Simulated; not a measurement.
BAs (F-43m), random displacements

Method: DFT r2SCAN, scalar-relativistic, plane waves, PAW. The runs took a 500 eV cutoff, a Γ-centred 6×6×6 mesh and Gaussian smearing (0.05 eV). No spin polarisation. Energies are free energies at this smearing, counted from the undisturbed cell; pressure is positive in compression.

Reference structure (as given, not relaxed at this level):

```
CELL_PARAMETERS angstrom
4.77700 0.00000 0.00000
0.00000 -4.77700 0.00000
0.00000 0.00000 -4.77700
ATOMIC_POSITIONS crystal
B 0.00000 0.50000 0.50000
B 0.50000 0.00000 0.50000
B 0.50000 0.50000 0.00000
B 0.00000 0.00000 0.00000
As 0.75000 0.75000 0.75000
As 0.25000 0.25000 0.75000
As 0.25000 0.75000 0.25000
As 0.75000 0.25000 0.25000
```

The atoms are displaced (Å, in the unstrained cell):

| atom | ux | uy | uz |
| --- | --- | --- | --- |
| B1 | -0.031 | -0.065 | -0.009 |
| B2 | -0.001 | 0.218 | -0.187 |
| B3 | 0.138 | -0.049 | -0.017 |
| B4 | 0.143 | -0.265 | 0.200 |
| As5 | -0.094 | -0.122 | 0.102 |
| As6 | -0.084 | 0.166 | 0.183 |
| As7 | -0.055 | 0.298 | -0.141 |
| As8 | -0.015 | -0.180 | -0.131 |

Strain (Voigt, engineering shear): (-0.0008, 0.0079, -0.0229, 0.0607, 0.0188, 0.0649).

Q: What are the energy change, the stress and the forces?

A: ΔE = 945.2 meV/atom; stress (xx, yy, zz, yz, xz, xy; compression positive) (29.83, 14.45, 27.51, -25.21, 2.81, -9.23) GPa; gap on the mesh 0.09 eV.
| atom | Fx (eV/Å) | Fy | Fz |
| --- | --- | --- | --- |
| B1 | -3.55 | 2.32 | -4.22 |
| B2 | -6.70 | -6.15 | 7.62 |
| B3 | -2.49 | 0.85 | -0.01 |
| B4 | -7.55 | 6.60 | -9.04 |
| As5 | 8.18 | 4.77 | -6.95 |
| As6 | 7.35 | -5.72 | 3.66 |
| As7 | 5.13 | -6.70 | 6.34 |
| As8 | -0.37 | 4.04 | 2.60 |

Cost: 1 run of about 0.47 core-minutes, on AMD EPYC 9R45 (Zen 5) (shared hosts).